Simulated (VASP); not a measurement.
A run of VASP 6.6.1:

File INCAR:

```
SYSTEM = SnS
PREC     = Accurate       ! precision mode
ENCUT    = 520            ! plane-wave cutoff, eV
EDIFF    = 1E-7           ! SCF threshold, eV
ISMEAR   = -1             ! smearing method
SIGMA    = 0.05           ! smearing width, eV
LREAL    = .False.        ! projectors in reciprocal space
LASPH    = .True.         ! aspherical terms in the spheres
NELM     = 60             ! most SCF steps
ALGO     = Normal         ! electronic algorithm
ISIF     = 2              ! what is computed and relaxed
LWAVE    = .False.        ! write WAVECAR
LCHARG   = .False.        ! write CHGCAR
GGA      = PE             ! functional
NBANDS   = 17             ! bands
```

Contents of KPOINTS:

```
regular mesh
0
Gamma
  7 7 7
  0 0 0
```

File POSCAR:

```
SnS
1.0
    0.0000000000      3.2651420000      3.2651420000
    3.2651420000      0.0000000000      3.2651420000
    3.2651420000      3.2651420000      0.0000000000
Sn S
1 1
Direct
   -0.0070200000      0.0017230000     -0.0002840000
    0.2619000000      0.2476650000      0.2506870000
```

Potentials or basis: VASP PAW PBE potentials, release 64 (Sn_d, S).

Command:

```bash
$ cat potpaw_PBE.64/Sn_d/POTCAR potpaw_PBE.64/S/POTCAR > POTCAR
$ mpirun -np 1 vasp_std > vasp.out
```

Hardware: 1 thread of AMD EPYC 7R43 64-Core Processor (Zen 3) (shared host).

Q: How long does it take, and how much memory?

A: Wall time 3.4 min on 1 thread of AMD EPYC 7R43 64-Core Processor (Zen 3), on a shared host, peak memory 0.3 GiB. Counts: scf iterations 15, k points 172.
